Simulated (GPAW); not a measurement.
A run of GPAW 26.7.0 is set up as follows.

Contents of run.py:

```python
from ase import Atoms
from ase.dft.bandgap import bandgap
from ase.io import write
from ase.units import Bohr, GPa
from gpaw import GPAW, PW
from gpaw.elf import elf_from_dft_calculation

atoms = Atoms(['Se', 'Se', 'Mg', 'Mg'],
              cell=[[4.2214672133, 0.0, 0.0],
                    [-2.1107336067, 3.655897848, 0.0],
                    [0.0, 0.0, 6.81671783]],
              scaled_positions=[[0.3333333333, 0.6666666667, 0.37668776],
                                [0.6666666667, 0.3333333333, 0.87668776],
                                [0.3333333333, 0.6666666667, 0.99831224],
                                [0.6666666667, 0.3333333333, 0.49831224]],
              pbc=True)

calc = GPAW(mode=PW(800),
            xc='PBE',
            kpts={'size': (7, 7, 4), 'gamma': True},
            occupations={'name': 'fermi-dirac', 'width': 0.05},
            nbands=28,
            convergence={'density': 1e-05, 'energy': 1e-05},
            maxiter=150,
            txt='gpaw.txt')
atoms.calc = calc
energy = atoms.get_potential_energy()
forces = atoms.get_forces()
stress = atoms.get_stress()
calc.write('gs.gpw')
write('result.traj', atoms)
print(f'Energy: {energy:.6f} eV')
print('Forces (eV/A):')
print(forces.round(4))
print('Stress (GPa):', (stress / GPa).round(3))
print('Fermi level:', round(calc.get_fermi_level(), 4), 'eV')
print(f'Gap: {bandgap(calc)[0]:.4f} eV, direct: {bandgap(calc, direct=True)[0]:.4f} eV')

# fields on the real-space grid
write('density.cube', atoms, data=calc.get_pseudo_density() * Bohr**3)
write('potential.cube', atoms, data=calc.get_electrostatic_potential())
write('elf.cube', atoms, data=elf_from_dft_calculation(calc).data)
```

Potentials or basis: GPAW PAW data sets (gpaw-data 1.2.1), pw.

Run with:

```sh
$ OMP_NUM_THREADS=1 python run.py
```

Q: What does it give for the largest force?

A: 0.011 eV/Å.

Q: Predict the band gap on the k mesh.

A: 2.68 eV, direct.

Forces on the atoms (eV/Å):
```
Se   0.000  0.000  0.011
Se   0.000  0.000  0.011
Mg   0.000  0.000 -0.011
Mg   0.000  0.000 -0.011
```

PBE gaps usually lie below the measured ones, often by a third to a half.

A run of the PBE single point behind this (4 atoms in its input) needed 65 s of wall time on one thread of Intel Xeon at 2.7 GHz. The host was shared with other jobs, which can slow a run.
